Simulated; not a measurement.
SnAs:

```xyz
2
Lattice="0.0000 2.8405 2.8405 2.8405 0.0000 2.8405 2.8405 2.8405 0.0000" Properties=species:S:1:pos:R:3 pbc="T T T"
Sn    0.0000    0.0000    0.0000
As    2.8405    2.8405    2.8405
```

Base run:

* Program: an electronic-structure code
* Functional: BLYP
* Potentials or basis: all-electron LAPW, scalar-relativistic
* Cutoff: 228 eV (chosen from the basis error)
* Basis error allowed: 0.001 eV/atom
* k mesh: 8 × 8 × 8
* Occupations: fermi-dirac, width 0.05 eV
* Spin: no spin polarisation

Its results: pressure 10.2 GPa.

Problem. The run is repeated on the same cell with these changes: functional from BLYP to RPBE. What comes out?

Solution. Pressure 6.6 GPa.

Run times: two timed runs behind this (inputs of 2 atoms) took 14 s of wall time each, on one thread of Arm Neoverse V1. The hosts were shared with other jobs. The program was a development build.
